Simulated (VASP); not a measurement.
Crystal: Eu2O3.

```
Eu O
1.0
     3.78830    0.00000    0.00000
    -1.89415    3.28076    0.00000
     0.00000    0.00000    5.82084
Eu O
2 3
Direct
  0.33333 0.66667 0.24244
  0.66667 0.33333 0.75756
  0.33333 0.66667 0.65110
  0.66667 0.33333 0.34890
  0.00000 0.00000 0.00000
```

Measurements of this composition are mostly on another form, of space group No. 206.

Base run:

* Program: VASP 6.6.1
* Functional: PBE
* Potentials or basis: VASP PAW PBE potentials, release 64 (Eu, O)
* Cutoff: 520 eV
* k mesh: 8 × 8 × 5
* Occupations: gaussian, width 0.014 eV
* Spin: collinear spin, ferromagnetic start
* Starting moments: [7.0, 7.0, 0.0, 0.0, 0.0] μB

Its results: band gap on the k mesh none (metal or under the smearing width); pressure 1.6 GPa; net moment 12.00 μB per cell; site moments Eu +6.05; O -0.14, -0.19 μB; largest force 0.084 eV/Å.

Task: The run is repeated on the same cell with these changes: occupations from gaussian, width 0.014 eV to gaussian, width 0.011 eV; further incar settings from ALGO = Fast; EDIFF = 1e-07 to ALGO = Normal; EDIFF = 1e-06; NBANDS = 38. What comes out?

Result: Band gap on the k mesh none (metal or under the smearing width); pressure 0.9 GPa; net moment 11.98 μB per cell; site moments Eu +6.06; O -0.14, -0.20 μB; largest force 0.073 eV/Å.

Caveats: spin-orbit coupling is left out, which moves the levels of the heavy elements; without U or exact exchange the f levels are misplaced, which can close gaps and shift moments and volumes.

Cost: of two timed runs behind this (PBE single point; inputs of 5 atoms), the shorter took 6.3 min of wall time and the longer 31 min, on one MPI rank of AMD EPYC 9R14 (Zen 4) or Intel Xeon Platinum 8488C (Sapphire Rapids). Launch command: `mpirun -np 1 vasp_std > vasp.out`. The hosts were shared with other jobs.
